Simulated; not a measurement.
# TlCrSe2 (R3m): runs at scaled volumes

Single points of TlCrSe2 at other volumes, in PBE.

Everything below comes from runs of the program. Logs are shortened: lines on timing, memory, paths and dates and some standing lists are left out, and cuts for length are marked.

## (1) The crystal as given

The structure is trigonal, space group R3m (No. 160). Conventional cell: a = 3.320 Å, b = 3.320 Å, c = 28.612 Å, α = 90.00°, β = 90.00°, γ = 120.00°. Around Tl (site symmetry 3m) lie 1 Se at 3.25 Å and 6 Tl at 3.32 Å. Around Se (site symmetry 3m) lie 3 Cr at 2.44 Å. Around Se (site symmetry 3m) lie 3 Cr at 2.45 Å. Around Cr (site symmetry 3m) lie 6 Se at 2.44 to 2.45 Å.

The cell comes from a database or a generator and needn't be the stable form of this composition.

## (2) Single point, PBE, collinear spin, ferromagnetic start, 21.40 Å³/atom (volume scaled by 0.94)

input.yaml reads:

```yaml
crystal:
  lattice:
    - [1.6263342137, 0.9389644961, 9.342530909]
    - [-1.6263342137, 0.9389644961, 9.342530909]
    - [0.0, -1.8779289922, 9.342530909]
  atoms:
    - { symbol: Tl, position: [0.837329, 0.837329, 0.837329] }
    - { symbol: Se, position: [0.723577, 0.723577, 0.723577] }
    - { symbol: Se, position: [0.617193, 0.617193, 0.617193] }
    - { symbol: Cr, position: [0.003901, 0.003901, 0.003901], spin: 3.0 }
hamiltonian:
  xc: pbe
  pseudopotentials: { kind: paw }
magnetization:
  spin_polarized: true
kpoints:
  mp_grid: { grid: [9, 9, 9] }
scf:
  occupations: { method: fermi_dirac, width: 0.05 }
output:
  forces: true
  stress: true
  eigenvalues: true
```

Potentials or basis: built-in PAW.

Command:

```
dft run input.yaml --threads 2 --pin off --max-ram 5120MiB --backend cpu --events-out ev --progress --plain --runs-dir out
```

What it wrote:

```text
Warning: RAYON_NUM_THREADS=2 ignored (pool sized by the plan → 2); use --threads N
basis.fft_grid_basis auto: the FFT boxes are laid along the combinations [[1, 0, -1], [0, 1, -1], [0, 0, 1]] of the cell's own vectors, 3.253, 3.253 and 9.529 Å long. The dense box has 24×24×64 points. Along the cell's own vectors, as sized, it would have 64×64×64, 7.11 times as many. Of the 6 symmetry operations that the crystal satisfies within crystal.symmetry.tolerance (time reversal apart; of a slab, those that keep its plane) the dense box along the cell's own vectors carries 6, and the one as laid loses 4 of those. basis.fft_grid_basis: typed keeps the cell's own vectors: state it where this run's energies or levels are differenced outside the engine with another run's, or held beside a run that keeps those vectors.
Engine: dft, aarch64-unknown-linux-gnu
Pseudopotentials: kind: paw
Pseudopotential: Tl, paw, valence charge 13, recommended cutoff 420 eV (normal), Tl.paw
Pseudopotential: Se, paw, valence charge 16, recommended cutoff 420 eV (normal), Se.paw
Pseudopotential: Cr, paw, valence charge 14, recommended cutoff 420 eV (normal), Cr.paw
Functional definition: PBE
  parameter kappa = 0.804
  parameter beta = 0.06672455060314922
  exchange = pbe_x(kappa = kappa, mu = beta*pi^2/3)
  correlation = pbe_c(beta = beta)
Crystal: 4 atoms, lattice volume = 85.600 Å³
Basis set: ecut = 420 eV, 1705 PW (Γ), FFT grids on a1−a3, a2−a3, a3, exchange–correlation on 48×48×128 points (8 copies of the dense FFT grid, shifted against one another)
Bands: 38, of which v1, the nominal top of the filled ones, is band 30 counted from 1 (29 counted from 0)
Symmetry: 6 space group operations
Space group: R3m (ITA 160), of the structure as read, at distance tolerance 4.4e-5 Å
Magnetic group: BNS 160.65 (UNI 1295), of the structure as read, at distance tolerance 4.4e-5 Å
k-points: 85 of 729 (time reversal used)
Non-local potential: Tl, projectors of the file, l = 0: 2, l = 1: 2, l = 2: 2, l = 3: 1
Non-local potential: Se, projectors of the file, l = 0: 2, l = 1: 2, l = 2: 3, l = 3: 1
Non-local potential: Cr, projectors of the file, l = 0: 3, l = 1: 2, l = 2: 3, l = 3: 1
PAW form: soft (Blöchl's): semilocal exchange-correlation on the pseudo side does not see the compensation charge
PAW one-centre angular grid: Tl, 590 points (default); XC on 64 Gauss nodes
PAW one-centre angular grid: Se, 590 points (default); XC on 64 Gauss nodes
PAW one-centre angular grid: Cr, 590 points (default); XC on 64 Gauss nodes
Initial density: superposition of atomic densities (chi_scale 0.1, normalization cell, long waves 21 % of neutral atoms (reshape's long-wave potential 1.21 eV rms, cloud 2.65 Å wide))
Starting moments: Σ|m| = 3 μB on 1 of 4 sites
Initial wavefunctions: pseudopotential atomic-orbital guess
Functional: x = pbe(κ = 0.804, μ = 0.2195149727645171), c = pbe(β = 0.06672455060314922)
SCF iter   1: F=—  HF=-25765.909070 eV  |F-HF|=—  |Δ(HF+E_count)|=         —  Δρ=8.82e-2 (↑8.82e-2 ↓5.57e-2)  dr2=2.60e1  dr2_m=3.29e0  M=0.532 μB ∫|m|=0.917 μB  β_m=0.30  ethr=3.10e-3  ⟨swp⟩=6.4  Hψ=23981  notcnv=0
Mixer restart at iter 1: flushing history
preconditioner: auto → Kerker (q_TF=auto, 2.564 Å⁻¹)  [metal: Δε(μ)=0.007 eV  Ē_g=11.912 eV  σ=0.050 eV  W_gap=0.03  n_scr=30 (ndim 8)  ℏωp=22.3 eV  f_vac=0.005  D(μ)=3.02/eV (n_scr^D=30)]
spin=Collinear: Kerker preconditioning applied to the charge; magnetization (m = ρ↑ − ρ↓) channel mixes plain (no charge-response kernel on spin).
SCF iter   2: F=—  HF=-25764.139295 eV  |F-HF|=—  |Δ(HF+E_count)|=    1.77e0  Δρ=6.50e-2 (↑6.50e-2 ↓5.11e-2)  dr2=1.41e1  dr2_m=2.24e0  M=0.282 μB ∫|m|=0.650 μB  β_m=0.65  ethr=3.10e-3  ⟨swp⟩=2.0  Hψ=9177  notcnv=0  defer=358
SCF iter   3: F=—  HF=-25761.676850 eV  |F-HF|=—  |Δ(HF+E_count)|=    2.46e0  Δρ=1.33e-2 (↑1.25e-2 ↓1.33e-2)  dr2=2.77e0  dr2_m=2.73e-3  M=0.004 μB ∫|m|=0.087 μB  β_m=0.59  ethr=3.10e-3  ⟨swp⟩=3.1  Hψ=10808  notcnv=0  defer=364
SCF iter   4: F=—  HF=-25761.368255 eV  |F-HF|=—  |Δ(HF+E_count)|=   3.09e-1  Δρ=8.98e-3 (↑8.98e-3 ↓7.63e-3)  dr2=8.83e-1  dr2_m=3.15e-2  M=-0.038 μB ∫|m|=0.040 μB  β_m=0.79  ethr=3.10e-3  ⟨swp⟩=2.2  Hψ=9277  notcnv=0  defer=350
SCF iter   5: F=—  HF=-25761.290689 eV  |F-HF|=—  |Δ(HF+E_count)|=   7.76e-2  Δρ=7.44e-3 (↑7.44e-3 ↓4.40e-3)  dr2=1.70e-1  dr2_m=1.60e-2  M=-0.204 μB ∫|m|=0.251 μB  β_m=0.74  ethr=1.50e-3  ⟨swp⟩=2.1  Hψ=8104  notcnv=0  defer=336
SCF iter   6: F=—  HF=-25761.310205 eV  |F-HF|=—  |Δ(HF+E_count)|=   1.95e-2  Δρ=9.48e-3 (↑7.08e-3 ↓9.48e-3)  dr2=1.36e-1  dr2_m=4.98e-2  M=-0.407 μB ∫|m|=0.553 μB  β_m=0.87  ethr=2.89e-4  ⟨swp⟩=2.6  Hψ=8796  notcnv=0  defer=302
SCF iter   7: F=—  HF=-25761.295798 eV  |F-HF|=—  |Δ(HF+E_count)|=   1.44e-2  Δρ=3.08e-3 (↑2.80e-3 ↓3.08e-3)  dr2=4.79e-2  dr2_m=4.94e-3  M=-0.400 μB ∫|m|=0.572 μB  β_m=0.71  ethr=2.31e-4  ⟨swp⟩=2.1  Hψ=7929  notcnv=0  defer=306
SCF iter   8: F=—  HF=-25761.284069 eV  |F-HF|=—  |Δ(HF+E_count)|=   1.17e-2  Δρ=1.56e-3 (↑7.49e-4 ↓1.56e-3)  dr2=3.94e-3  dr2_m=8.17e-4  M=-0.381 μB ∫|m|=0.556 μB  β_m=0.86  ethr=8.12e-5  ⟨swp⟩=2.1  Hψ=12577  notcnv=0  defer=308
SCF iter   9: F=—  HF=-25761.284124 eV  |F-HF|=—  |Δ(HF+E_count)|=   5.50e-5  Δρ=9.33e-4 (↑3.74e-4 ↓9.33e-4)  dr2=3.66e-4  dr2_m=3.05e-4  M=-0.373 μB ∫|m|=0.544 μB  β_m=0.93  ethr=6.69e-6  ⟨swp⟩=1.5  Hψ=7080  notcnv=0  defer=307
SCF iter  10: F=—  HF=-25761.284240 eV  |F-HF|=—  |Δ(HF+E_count)|=   1.15e-4  Δρ=2.79e-4 (↑1.54e-4 ↓2.79e-4)  dr2=1.68e-4  dr2_m=3.38e-5  M=-0.380 μB ∫|m|=0.549 μB  β_m=0.96  ethr=6.21e-7  ⟨swp⟩=2.3  Hψ=11725  notcnv=0  defer=307
SCF iter  11: F=—  HF=-25761.284231 eV  |F-HF|=—  |Δ(HF+E_count)|=   8.89e-6  Δρ=1.72e-4 (↑6.83e-5 ↓1.72e-4)  dr2=2.77e-5  dr2_m=1.06e-5  M=-0.378 μB ∫|m|=0.547 μB  β_m=0.98  ethr=2.85e-7  ⟨swp⟩=1.0  Hψ=6492  notcnv=0  defer=307
SCF iter  12: F=—  HF=-25761.284236 eV  |F-HF|=—  |Δ(HF+E_count)|=   4.77e-6  Δρ=3.34e-5 (↑1.66e-5 ↓3.34e-5)  dr2=5.12e-6  dr2_m=1.58e-7  M=-0.377 μB ∫|m|=0.547 μB  β_m=0.99  ethr=4.70e-8  ⟨swp⟩=1.8  Hψ=7130  notcnv=0  defer=307
SCF iter  13: F=—  HF=-25761.284236 eV  |F-HF|=—  |Δ(HF+E_count)|=   3.56e-9  Δρ=8.84e-6 (↑8.84e-6 ↓8.40e-6)  dr2=5.27e-7  dr2_m=9.14e-9  M=-0.378 μB ∫|m|=0.547 μB  β_m=0.99  ethr=8.68e-9  ⟨swp⟩=1.1  Hψ=6485  notcnv=0  defer=307
SCF iter  14: F=—  HF=-25761.284236 eV  |F-HF|=—  |Δ(HF+E_count)|=   1.61e-8  Δρ=4.62e-6 (↑2.55e-6 ↓4.62e-6)  dr2=1.72e-7  dr2_m=3.89e-9  M=-0.378 μB ∫|m|=0.547 μB  β_m=0.82  ethr=8.93e-10  ⟨swp⟩=2.0  Hψ=11285  notcnv=0  defer=307
SCF iter  15: F=—  HF=-25761.284236 eV  |F-HF|=—  |Δ(HF+E_count)|=   3.47e-8  Δρ=2.41e-6 (↑1.44e-6 ↓2.41e-6)  dr2=4.53e-8  dr2_m=6.50e-10  M=-0.378 μB ∫|m|=0.547 μB  β_m=0.91  ethr=2.92e-10  ⟨swp⟩=2.0  Hψ=10459  notcnv=0  defer=307
SCF iter  16: F=—  HF=-25761.284236 eV  |F-HF|=—  |Δ(HF+E_count)|=   5.86e-9  Δρ=3.35e-6 (↑1.79e-6 ↓3.35e-6)  dr2=5.27e-8  dr2_m=5.47e-10  M=-0.378 μB ∫|m|=0.547 μB  β_m=0.82  ethr=7.68e-11  ⟨swp⟩=8.6  Hψ=27477  notcnv=0
SCF iter  17: F=—  HF=-25761.284236 eV  |F-HF|=—  |Δ(HF+E_count)|=  3.49e-10  Δρ=4.71e-6 (↑2.10e-6 ↓4.71e-6)  dr2=8.12e-8  dr2_m=1.41e-9  M=-0.378 μB ∫|m|=0.547 μB  β_m=0.91  ethr=7.68e-11  ⟨swp⟩=3.0  Hψ=17010  notcnv=0
SCF iter  18: F=-25761.284236 eV  HF=-25761.284236 eV  |F-HF|=2.27e-8  |Δ(HF+E_count)|=   2.43e-9  Δρ=2.49e-6 (↑1.10e-6 ↓2.49e-6)  dr2=2.39e-8  dr2_m=4.00e-10  M=-0.378 μB ∫|m|=0.547 μB  ethr=7.68e-11  ⟨swp⟩=2.8  Hψ=13518  notcnv=0
SCF 1 converged in 18 iterations: F = -25761.284236 eV  dr2 = 2.39e-8
SCF converged after 18 iterations
Magnetization: -0.3777 μB (29.3112 up, 29.6888 down)
Absolute magnetization: 0.5439 μB (∫|ρ↑−ρ↓|, with the PAW one-centre terms)
Spin contamination: 0.0203 ħ² per cell (⟨S²⟩ above its minimum at these occupations)
Per-site moments (μB) at R_I (Å): [(-0.009960212281299428, 1.3151303252512032), (0.02372123871335151, 0.9877625052611141), (0.025667708742526257, 0.9903886921794735), (-0.4080863569390584, 0.9877625052611141)]
Free energy (F): -25761.284236 eV
Harris-Foulkes:  -25761.284236 eV  (|F-HF|=2.27e-8)
Internal energy: -25761.262715 eV  (E = F + TS)
E sigma→0 (E₀):  -25761.273475 eV
Entropy (-TS):   -0.021521 eV (-5.380 meV/atom)
Fermi energy:    11.610594 eV
--- Per-component energies (eV) ---
  E_band       = -924.486683
  E_kinetic    = 918.643288
  E_local      = -9605.452741  (includes V_loc(G=0)·N_el)
  E_nonlocal   = -793.665468
  E_hartree    = 4575.570114
  E_xc         = -580.984307
  E_vxc        = -519.594493  (∫ρ·V_xc dr)
  E_paw        = -15182.592038  (= ΣΔE_a)
  E_vpaw       = -75.569064  (= ΣTr[D̂ρ^β])
  E_aug_tail   = -0.000831  (compensation charges beyond the density's cutoff)
  E_ewald      = -5092.780731
  E_smearing   = -0.021521  (= −TS)
  E_closure    = 0.000000  (closes the sum)
  Σ components = -25761.284236   (vs F -25761.284236, Δ=0.00e0)
--- Forces (eV/Å), atoms counted from 1 ---
  atom   1  Tl     0.00000000    -0.00000000     0.00520384
  atom   2  Se     0.00000000    -0.00000000     0.68304696
  atom   3  Se     0.00000000    -0.00000000    -0.71313922
  atom   4  Cr     0.00000000     0.00000000     0.02490864
  max |Σ_I F_I| component: 2.02e-5 eV/Å
--- Stress (GPa, compression-positive) ---
        5.056848       0.000000       0.000000
        0.000000       5.056848       0.000000
        0.000000       0.000000       4.911536
  P = ⅓ Tr σ = 5.0084 GPa (50.084 kbar)
--- Band table (eV; the first three rows and the last of 170) ---
  k-point 0 ↑: bands = ["-60.2871", "-36.8429", "-36.8429", "-36.8202", "-36.8202", "-36.8113", "-36.7727", "-36.7727", "-36.7431", "-36.7431", "-36.7310", "-31.7110", "-31.7110", "-31.5605", "-4.1223", "-2.8195", "-0.5840", "-0.3016", "-0.3016", "0.1032", "0.1032", "2.4551", "5.6581", "7.9404", "8.9198", "8.9198", "9.8415", "9.8415", "11.3211", "13.5220", "13.5234", "13.5234", "13.7541", "13.7541", "17.3224", "19.5733", "19.8449", "21.0673"]
  k-point 1 ↑: bands = ["-60.2864", "-36.8428", "-36.8422", "-36.8205", "-36.8203", "-36.8110", "-36.7727", "-36.7721", "-36.7433", "-36.7432", "-36.7307", "-31.7196", "-31.7129", "-31.5584", "-3.9556", "-2.6916", "-0.5157", "-0.3176", "-0.2258", "0.0478", "0.0920", "2.6794", "5.8117", "8.0063", "8.4504", "9.0038", "9.6106", "9.6201", "11.1908", "12.7671", "13.1765", "13.4513", "13.6464", "13.9643", "18.0918", "19.8154", "20.0007", "20.5116"]
  k-point 2 ↑: bands = ["-60.2846", "-36.8428", "-36.8407", "-36.8210", "-36.8206", "-36.8103", "-36.7727", "-36.7706", "-36.7439", "-36.7434", "-36.7300", "-31.7414", "-31.7178", "-31.5529", "-3.4910", "-2.3356", "-0.5075", "-0.2161", "-0.0866", "-0.0282", "0.0636", "3.3911", "6.2143", "7.2799", "7.8240", "9.0883", "9.1330", "9.2319", "10.7471", "12.2254", "12.6329", "12.8314", "13.8651", "14.6343", "16.4895", "18.5083", "19.2037", "19.7421"]
  k-point 84 ↓: bands = ["-60.7385", "-36.8376", "-36.8370", "-36.8159", "-36.8157", "-36.8064", "-36.7671", "-36.7665", "-36.7384", "-36.7383", "-36.7257", "-32.1198", "-32.1021", "-32.0956", "-3.9241", "-2.6889", "-0.5143", "-0.3210", "-0.2299", "0.0433", "0.0889", "2.9071", "4.9846", "8.2986", "8.8177", "9.0434", "9.4912", "10.0068", "10.1233", "12.2512", "12.9326", "13.3145", "13.4591", "13.5880", "18.2873", "19.9300", "20.2294", "20.5606"]
```

Run time: 49 s. Hardware: 2 threads of Arm Neoverse V1, shared host; peak memory 0.65 GiB.

What came out:

```yaml
Free_energy: -25761.2842 eV
Pressure: 5.0 GPa
Largest_force: 0.713 eV/Å
Band_gap_on_the_k_mesh: none (metal or under the smearing width)
Net_moment: -0.38 μB per cell
Absolute_moment: 0.54 μB per cell
Site_moments: Tl -0.01; Se +0.02, +0.03; Cr -0.41 μB
```

## (3) Single point, PBE, collinear spin, ferromagnetic start, 21.86 Å³/atom (volume scaled by 0.96)

Changes to input.yaml since step 2:

```diff
@@ -2,5 +2,5 @@
   lattice:
-    - [1.6263342137, 0.9389644961, 9.342530909]
-    - [-1.6263342137, 0.9389644961, 9.342530909]
-    - [0.0, -1.8779289922, 9.342530909]
+    - [1.6377876489, 0.94557714, 9.4083255479]
+    - [-1.6377876489, 0.94557714, 9.4083255479]
+    - [0.0, -1.89115428, 9.4083255479]
   atoms:
```

Potentials or basis: built-in PAW.

Command:

```
dft run input.yaml --threads 2 --pin off --max-ram 5120MiB --backend cpu --events-out ev --progress --plain --runs-dir out
```

Run time: 54 s. Hardware: 2 threads of Arm Neoverse V1, shared host; peak memory 0.67 GiB.

It converged, with:

| Item | Value |
| --- | --- |
| Free energy | -25761.3303 eV |
| Pressure | 3.1 GPa |
| Largest force | 0.450 eV/Å |
| Band gap on the k mesh | none (metal or under the smearing width) |
| Net moment | -0.38 μB per cell |
| Absolute moment | 0.55 μB per cell |
| Site moments | Tl -0.01; Se +0.03; Cr -0.41 μB |

## (4) Single point, PBE, collinear spin, ferromagnetic start, 22.31 Å³/atom (volume scaled by 0.98)

Changes to input.yaml since step 3:

```diff
@@ -2,5 +2,5 @@
   lattice:
-    - [1.6377876489, 0.94557714, 9.4083255479]
-    - [-1.6377876489, 0.94557714, 9.4083255479]
-    - [0.0, -1.89115428, 9.4083255479]
+    - [1.6490830931, 0.9520985677, 9.4732126021]
+    - [-1.6490830931, 0.9520985677, 9.4732126021]
+    - [0.0, -1.9041971354, 9.4732126021]
   atoms:
```

Command:

```
dft run input.yaml --threads 2 --pin off --max-ram 5120MiB --backend cpu --events-out ev --progress --plain --runs-dir out
```

Run time: 50 s. Hardware: 2 threads of Arm Neoverse V1, shared host; peak memory 0.67 GiB.

Results (log left out):

* Free energy: -25761.3562 eV
* Pressure: 1.5 GPa
* Largest force: 0.207 eV/Å
* Band gap on the k mesh: none (metal or under the smearing width)
* Net moment: -0.37 μB per cell
* Absolute moment: 0.56 μB per cell
* Site moments: Tl -0.01; Se +0.03; Cr -0.42 μB

## (5) Single point, PBE, collinear spin, ferromagnetic start, 22.77 Å³/atom

Changes to input.yaml since step 4:

```diff
@@ -2,5 +2,5 @@
   lattice:
-    - [1.6490830931, 0.9520985677, 9.4732126021]
-    - [-1.6490830931, 0.9520985677, 9.4732126021]
-    - [0.0, -1.9041971354, 9.4732126021]
+    - [1.6602258844, 0.9585318613, 9.5372227371]
+    - [-1.6602258844, 0.9585318613, 9.5372227371]
+    - [0.0, -1.9170637226, 9.5372227371]
   atoms:
@@ -23 +23,5 @@
   eigenvalues: true
+  write_density: true
+  write_potential: true
+  elf: true
+  volumetric_format: npy
```

Command:

```
dft run input.yaml --threads 2 --pin off --max-ram 5120MiB --backend cpu --events-out ev --progress --plain --runs-dir out
```

It took 59 s on 2 threads of Arm Neoverse V1, shared host; peak memory 0.68 GiB.

It converged, with:

| Property | Result |
| --- | --- |
| Free energy | -25761.3640 eV |
| Pressure | 0.0 GPa |
| Largest force | 0.020 eV/Å |
| Band gap on the k mesh | none (metal or under the smearing width) |
| Net moment | -0.37 μB per cell |
| Absolute moment | 0.57 μB per cell |
| Site moments | Tl -0.01; Se +0.03; Cr -0.43 μB |

## (6) Single point, PBE, collinear spin, ferromagnetic start, 23.22 Å³/atom (volume scaled by 1.02)

Changes to input.yaml since step 5:

```diff
@@ -2,5 +2,5 @@
   lattice:
-    - [1.6602258844, 0.9585318613, 9.5372227371]
-    - [-1.6602258844, 0.9585318613, 9.5372227371]
-    - [0.0, -1.9170637226, 9.5372227371]
+    - [1.6712210782, 0.9648799394, 9.6003849933]
+    - [-1.6712210782, 0.9648799394, 9.6003849933]
+    - [0.0, -1.9297598788, 9.6003849933]
   atoms:
@@ -23,5 +23 @@
   eigenvalues: true
-  write_density: true
-  write_potential: true
-  elf: true
-  volumetric_format: npy
```

Potentials or basis: built-in PAW.

Command:

```
dft run input.yaml --threads 2 --pin off --max-ram 5120MiB --backend cpu --events-out ev --progress --plain --runs-dir out
```

Run time: 2.6 min. Hardware: 2 threads of Arm Neoverse V1, shared host; peak memory 1.6 GiB.

Results (log left out):

```
Free energy            : -25761.3556 eV
Pressure               : -1.4 GPa
Largest force          : 0.223 eV/Å
Band gap on the k mesh : none (metal or under the smearing width)
Net moment             : -0.37 μB per cell
Absolute moment        : 0.58 μB per cell
Site moments           : Tl -0.01; Se +0.03; Cr -0.43 μB
```

## (7) Single point, PBE, collinear spin, ferromagnetic start, 23.68 Å³/atom (volume scaled by 1.04)

Changes to input.yaml since step 6:

```diff
@@ -2,5 +2,5 @@
   lattice:
-    - [1.6712210782, 0.9648799394, 9.6003849933]
-    - [-1.6712210782, 0.9648799394, 9.6003849933]
-    - [0.0, -1.9297598788, 9.6003849933]
+    - [1.6820734672, 0.9711455691, 9.6627269024]
+    - [-1.6820734672, 0.9711455691, 9.6627269024]
+    - [0.0, -1.9422911383, 9.6627269024]
   atoms:
```

Command:

```
dft run input.yaml --threads 2 --pin off --max-ram 5120MiB --backend cpu --events-out ev --progress --plain --runs-dir out
```

It took 1.8 min on 2 threads of Arm Neoverse V1, shared host; peak memory 1.6 GiB.

Results (log left out):

| Item | Value |
| --- | --- |
| Free energy | -25761.3329 eV |
| Pressure | -2.6 GPa |
| Largest force | 0.413 eV/Å |
| Band gap on the k mesh | none (metal or under the smearing width) |
| Net moment | -0.37 μB per cell |
| Absolute moment | 0.60 μB per cell |
| Site moments | Tl -0.01; Se +0.03, +0.04; Cr -0.44 μB |
